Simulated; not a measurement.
The system is Be5Pt.

```
CELL_PARAMETERS angstrom
0.00000 2.98130 2.98130
2.98130 0.00000 2.98130
2.98130 2.98130 0.00000
ATOMIC_POSITIONS crystal
Pt 0.00000 0.00000 0.00000
Be 0.37574 0.87279 0.37574
Be 0.37574 0.37574 0.87279
Be 0.87279 0.37574 0.37574
Be 0.37574 0.37574 0.37574
Be 0.75000 0.75000 0.75000
```

The cell is a database's computed one.

```yaml
Program: an electronic-structure code
Task: single point
Functional: PBE
Potentials_or_basis: built-in PAW
Cutoff: "420 eV (not typed: the program's choice for these potentials)"
k_mesh: 8 × 8 × 8
Occupations: fermi-dirac, width 0.05 eV
Spin: no spin polarisation
```

On this cell: pressure 1.2 GPa; largest force 0.062 eV/Å; band gap on the k mesh 0.14 eV, indirect (least direct gap 0.77 eV).

The same run follows on a disturbed copy (atoms moved at random, drawn with an rms of 0.05 Å):

```
CELL_PARAMETERS angstrom
0.00000 2.98130 2.98130
2.98130 0.00000 2.98130
2.98130 2.98130 0.00000
ATOMIC_POSITIONS crystal
Pt 0.99004 0.00230 0.00143
Be 0.37212 0.88503 0.35782
Be 0.38000 0.37183 0.87282
Be 0.86049 0.40532 0.34863
Be 0.38273 0.37289 0.37748
Be 0.75462 0.74458 0.75449
```

Problem. What changes?

Solution. The energy moves by +17.2 meV/atom; pressure 1.9 GPa; largest force 1.063 eV/Å; band gap on the k mesh none (metal or under the smearing width).

Forces in eV/Å, atoms in the order of the input:
```
Pt  -0.162 -0.006  0.519
Be   0.359  0.246 -0.481
Be   0.067 -0.417  0.385
Be  -0.215  1.041 -0.009
Be  -0.046 -0.621 -0.458
Be  -0.003 -0.244  0.044
```

Stress tensor (GPa, compression positive):
```
 1.41 -0.60  0.34
-0.60  2.05  0.39
 0.34  0.39  2.31
```

Caveats: spin-orbit coupling is left out, which moves the levels of the heavy elements (some runs).

Timing: of two timed runs behind this (PBE single point; inputs of 6 atoms), the shorter needed 1.5 s of wall time and the longer 12 s, on 2 threads of Arm Neoverse V1. Launch command: `dft run input.yaml --threads 2 --pin off --max-ram 5120MiB --backend cpu --events-out ev --progress --plain --runs-dir out`. The hosts were shared, so the times are rough. The program was a development build.
